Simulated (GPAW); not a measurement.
The system is ZrC.

```
Zr C
1.0
     0.00000    2.36500    2.36500
     2.36500    0.00000    2.36500
     2.36500    2.36500    0.00000
Zr C
1 1
Cartesian
  2.3650 2.3650 2.3650
  0.0000 0.0000 0.0000
```

```yaml
Program: GPAW 26.7.0
Task: relaxation of cell and atoms
Functional: PBEsol
Dispersion: D4
Potentials_or_basis: PAW data sets generated in the run's folder for this functional
Cutoff: 800 eV
Basis: pw
k_mesh: 10 × 10 × 10
Occupations: fermi-dirac, width 0.05 eV
Spin: no spin polarisation
```

At the start: pressure -11.1 GPa; volume 13.23 Å³/atom.

How do energy, volume and symmetry change on relaxing?

Over 4 steps the energy falls by 23.2 meV/atom and the volume is 12.57 Å³/atom (-5.0 %); space group Fm-3m (No. 225, to 0.05 Å).

The path:
```csv
step,energy change (eV),largest force (eV/Å),pressure (GPa),volume (Å³)
1,0.0000,0.0000,-11.12,26.46
2,-0.0289,0.0000,-7.13,25.94
3,-0.0464,0.0000,0.42,25.09
4,-0.0465,0.0000,-0.01,25.13
```

Final structure:
```
Zr C
1.0
     0.00000    2.32494    2.32494
     2.32494    0.00000    2.32494
     2.32494    2.32494    0.00000
Zr C
1 1
Direct
  0.50000 0.50000 0.50000
  0.00000 0.00000 0.00000
```

Caveat: the real-space grid changes only in steps as the cell moves; pairwise dispersion overbinds metals, which lowers pressure and volume.

The PBEsol+D4 cell relaxation behind this (2 atoms in its input) needed 3.4 min (wall time) on one thread of Intel Xeon Platinum 8488C (Sapphire Rapids). The host was shared with other jobs.
